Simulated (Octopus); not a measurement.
**RbH under changes of volume**

One of the cells (27.503 Å³/atom); the others are scaled copies at fixed shape and fractional positions:

```xyz
2
Lattice="0.0000 3.0185 3.0185 3.0185 0.0000 3.0185 3.0185 3.0185 0.0000" Properties=species:S:1:pos:R:3 pbc="T T T"
Rb    0.0000    0.0000    0.0000
H     3.0185    3.0185    3.0185
```

* Program: Octopus 16.4
* Functional: PBEsol
* Potentials or basis: pseudodojo_pbesol (PseudoDojo 0.4, PBEsol)
* Grid spacing: 0.142 Å
* k mesh: 8 × 8 × 8
* Occupations: fermi-dirac, width 0.05 eV
* Spin: no spin polarisation

```csv
volume (Å³/atom),energy over the lowest point (meV/atom),gap on the mesh (eV)
25.852,0.00,2.69
26.402,0.05,2.71
26.953,1.01,2.72
27.503,2.77,2.73
28.053,?,?
28.603,8.31,2.75
29.153,11.67,2.76
```

Problem. What does the run at 28.053 Å³/atom give?

Solution. Energy over the lowest point 5.11 meV/atom; gap on the mesh 2.74 eV.

Worked out: A Birch-Murnaghan fit of order 3 (a polynomial in V^(-2/3)) to the other rows has its minimum at 26.12 Å³/atom with B0 = V·E''(V) = 15.0 GPa (rough, since the energies scatter). It gives 5.27 meV/atom at 28.053 Å³/atom, against the run's 5.11. A straight line through the other rows of the gap, of slope 0.554 eV per unit of ln V (its deformation potential), gives 2.74 eV, against the run's 2.74.

Energies are extrapolated to zero smearing.

A mesh can miss the band edges. Spin-orbit coupling on Rb is left out.

Time and hardware: 7 timed runs behind this (PBEsol equation of state; inputs of 2 atoms) needed 5.9 to 7.7 min of wall time each (median 7 min), on one thread of AMD EPYC 7571. Launch command: `OMP_NUM_THREADS=1 octopus > out.log`. The hosts were shared, so the times are rough.
